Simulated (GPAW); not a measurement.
Input of a GPAW 26.7.0 run:

The input run.py:

```python
from ase import Atoms
from ase.dft.bandgap import bandgap
from ase.io import write
from ase.units import GPa
from gpaw import GPAW, PW, setup_paths

setup_paths.insert(0, '.')

atoms = Atoms(['Nb', 'B', 'B'],
              cell=[[3.086, 0.0, 0.0],
                    [-1.543, 2.6725543961, 0.0],
                    [0.0, 0.0, 3.306]],
              scaled_positions=[[0.0, 0.0, 0.0],
                                [0.6666666667, 0.3333333333, 0.5],
                                [0.3333333333, 0.6666666667, 0.5]],
              pbc=True)

calc = GPAW(mode=PW(800),
            xc='PBEsol',
            kpts={'size': (10, 10, 8), 'gamma': True},
            occupations={'name': 'fermi-dirac', 'width': 0.05},
            nbands=21,
            convergence={'density': 1e-05, 'energy': 1e-05},
            maxiter=150,
            txt='gpaw.txt')
atoms.calc = calc
energy = atoms.get_potential_energy()
forces = atoms.get_forces()
stress = atoms.get_stress()
calc.write('gs.gpw')
write('result.traj', atoms)
print(f'Energy: {energy:.6f} eV')
print('Forces (eV/A):')
print(forces.round(4))
print('Stress (GPa):', (stress / GPa).round(3))
print('Fermi level:', round(calc.get_fermi_level(), 4), 'eV')
print(f'Gap: {bandgap(calc)[0]:.4f} eV, direct: {bandgap(calc, direct=True)[0]:.4f} eV')

path = atoms.cell.bandpath('GMKGALHA,LM,KH', npoints=60, eps=1e-4)
bs_calc = calc.fixed_density(kpts=path, symmetry='off', nbands=31,
                             convergence={'bands': 'CBM+6.0', 'eigenstates': 1e-6}, txt='bands.txt')
bs = bs_calc.band_structure()
bs.write('bs.json')
print(f'Gap on the path: {bandgap(bs_calc)[0]:.4f} eV')
```

Potentials or basis: PAW data sets generated in the run's folder for this functional, pw.

Run with:

```console
$ gpaw-setup -f PBEsol B Nb
$ OMP_NUM_THREADS=1 python run.py
```

(1) What does it give for the pressure?

(2) Estimate the band gap along the path.

Results:

(1) -0.7 GPa.

(2) none (metal or under the smearing width).

Run time: the PBEsol band structure behind this (3 atoms in its input) took 36 s (wall time) on one thread of Intel Xeon 6975P-C (Granite Rapids). The host was shared with other jobs.
